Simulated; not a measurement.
Structure: a 6-atom cell of Ga2Os (Fddd) from a materials database, at its r2SCAN minimum. Space group Fddd (No. 70), orthorhombic; conventional cell a = 4.718 Å, b = 8.257 Å, c = 8.706 Å, 14.13 Å³ an atom. Ga has 5 Os at 2.57–2.75 Å and 5 Ga at 2.57–2.76 Å; Os has 10 Ga at 2.57–2.75 Å.

```cif
data_structure
_symmetry_space_group_name_H-M 'P 1'
_symmetry_Int_Tables_number 1
_cell_length_a 5.9994
_cell_length_b 4.9509
_cell_length_c 4.7549
_cell_angle_alpha 76.328
_cell_angle_beta 53.308
_cell_angle_gamma 50.364
_cell_volume 84.78
loop_
_atom_site_label
_atom_site_type_symbol
_atom_site_fract_x
_atom_site_fract_y
_atom_site_fract_z
_atom_site_occupancy
Ga1 Ga 0.41735 0.08265 0.41735 1
Ga2 Ga 0.08265 0.41735 0.08265 1
Ga3 Ga 0.83265 0.16735 0.83265 1
Ga4 Ga 0.16735 0.83265 0.16735 1
Os1 Os 0.75000 0.75000 0.75000 1
Os2 Os 0.50000 0.50000 0.50000 1
```

5 runs of a plane-wave code on this cell differ in the functional (and in the settings that go with it). Levels are in eV from each run's valence top; v1 is the last filled band, c1 the first empty one.

Run A, mean stress 0.0 GPa (compression positive):
```
point     v5     v3     v1    c1    c2    c3
    Γ  -2.98  -1.62   0.00  2.39  3.47  3.60
    Y  -2.75  -2.26  -0.62  2.64  2.64  2.99
    T  -2.47  -2.18  -0.76  1.20  1.20  4.48
    Z  -2.84  -1.33  -0.98  3.12  3.12  3.49
```

Run B, mean stress +4.8 GPa (compression positive):
```
point     v5     v3     v1    c1    c2     c3
    Γ  -3.88  -2.05   0.00  8.24  9.08   9.19
    Y  -4.05  -3.12  -1.74  8.46  8.46   8.73
    T  -4.21  -3.53  -1.00  6.29  6.29  10.66
    Z  -4.31  -1.94  -1.41  8.82  8.82   8.90
```

Run C, mean stress -0.4 GPa (compression positive):
```
point     v5     v3     v1    c1    c2    c3
    Γ  -3.15  -1.72   0.00  2.92  3.98  4.01
    Y  -2.97  -2.45  -0.82  3.07  3.07  3.45
    T  -2.83  -2.47  -0.86  1.52  1.52  4.94
    Z  -3.13  -1.40  -1.18  3.56  3.56  3.86
```

Run D, mean stress +4.7 GPa (compression positive):
```
point     v5     v3     v1    c1    c2    c3
    Γ  -2.96  -1.66   0.00  2.38  3.44  3.55
    Y  -2.77  -2.24  -0.68  2.61  2.61  2.90
    T  -2.49  -2.23  -0.83  1.19  1.19  4.28
    Z  -2.87  -1.37  -1.05  3.09  3.09  3.41
```

Run E, mean stress -0.6 GPa (compression positive):
```
point     v5     v3     v1    c1    c2    c3
    Γ  -3.19  -1.74   0.00  3.61  4.69  4.70
    Y  -3.03  -2.49  -0.85  3.77  3.77  4.14
    T  -2.90  -2.52  -0.87  2.18  2.18  5.63
    Z  -3.19  -1.40  -1.21  4.25  4.25  4.54
```

**Question.** Match the runs to r2SCAN, HSE06, DDH-PBE0, PBE0, Hartree-Fock.

**Answer.** A is r2SCAN, B is Hartree-Fock, C is HSE06, D is DDH-PBE0, E is PBE0. In order of the gap: DDH-PBE0 0.91, r2SCAN 0.91, HSE06 1.29, PBE0 1.95, Hartree-Fock 5.78 eV. The stress vanishes for r2SCAN, which relaxed the cell.

Spin-unpolarised throughout; all numbers are computed.

No spin-orbit coupling is included; it can move band edges with weight on the heavy atoms by tenths of an eV.

The stress of a hybrid is loosely converged in these runs.

The meshes of the hybrids are coarse, so their gaps aren't converged to the digits shown.

Time and hardware: 9 timed runs behind this (inputs of 6 atoms) took 2.6 to 79 s of wall time each (median 44 s), on 4 threads of AMD EPYC 9R45 (Zen 5). Among them: PBE band structure, 2.6 s; PBE relaxation, 5.5 s; r2SCAN single point, 5.5 s; r2SCAN relaxation, 15 s; HSE06 single point, 44 s; PBE0 single point, 46 s. Launch command: `dft run input.yaml --threads 4 --pin off --max-ram 5529MiB --backend cpu --events-out ev --progress --plain --runs-dir out`. This isn't a like-for-like benchmark. The hosts were shared with other jobs. The program was a development build.
